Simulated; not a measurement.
# AgI, space group Fm-3m: a frozen displacement of one atom

With the Python package of the program (0.2.0).

The script reads `agi.xyz`:
```text
2
Lattice="0.0 2.9285 2.9285 2.9285 0.0 2.9285 2.9285 2.9285 0.0" Properties=species:S:1:pos:R:3 pbc="T T T"
Ag    2.92850000    2.92850000    2.92850000
I     0.00000000    0.00000000    0.00000000
```

At the Python prompt:
```pycon
>>> import dft as az
>>> import numpy as np
>>> agi = az.Crystal.from_extxyz("agi.xyz")
>>> agi.resolved().tree()["lattice"]
((0.0, 2.9285, 2.9285), (2.9285, 0.0, 2.9285), (2.9285, 2.9285, 0.0))
>>> inverse = np.linalg.inv(np.array(agi.lattice.vectors))
>>> home = np.array(agi.sites[1].position)
>>> values = np.linspace(-0.1, 0.1, 5)
>>> energies, pulls = [], []
>>> for shift in values:
...     moved = agi.move(1, to=home + shift * inverse[0])
...     model = (
...         moved.calculation()
...         .functional("pbesol")
...         .occupations("fixed")
...         .pseudopotentials("paw")
...         .kpoints(6, 6, 6)
...         .forces()
...     )
...     rep = model.run(threads=1, pin="off").report
...     energies.append(rep["free_energy_ev"])
...     pulls.append(rep["forces_ev_ang"][1][0])
...
DeckWarning: basis.ecutwfc = 420 eV, auto-derived from the records' recommended cutoffs: set by Ag (normal level)
>>> # the force is minus the slope of the free energy
>>> print("shift (A)   dE (eV)   force along x (eV/A)")
shift (A)   dE (eV)   force along x (eV/A)
>>> for shift, e, f in zip(values, energies, pulls):
...     print(f"{shift:8.3f} {e - energies[2]:10.5f} {f:12.4f}")
...
  -0.100    0.00866       0.1793
  -0.050    0.00211       0.0850
   0.000    0.00000      -0.0000
   0.050    0.00211      -0.0850
   0.100    0.00866      -0.1793
>>> print(f"stiffness from energies {2 * np.polyfit(values, energies, 2)[0]:.3f}, from forces {-np.polyfit(values, pulls, 1)[0]:.3f} eV/A^2")
stiffness from energies 1.738, from forces 1.774 eV/A^2
```

The curvature of the energy gives 1.738 eV/Å² and the slope of the force 1.774 eV/Å², a positive curvature.

Reading the output:
- This is a high-temperature or high-pressure form, not the ambient phase.
- The structure is a deposited one; some such entries were measured under pressure or heat, so a shift against it needn't be the functional's error alone.
- Warnings are shown shortened and without file and line.
- All periodic images of the atom move with it, so the curvature is one diagonal element of the zone-centre force constants and no normal mode; a positive value doesn't exclude soft modes in which several atoms move.
- Timing: 5.3 s on 1 thread of Intel(R) Xeon(R) 6975P-C (Granite Rapids), with other jobs on the host, peak memory 0.43 GiB.

(Lines on the test bed's own set-up are left out of the output.)
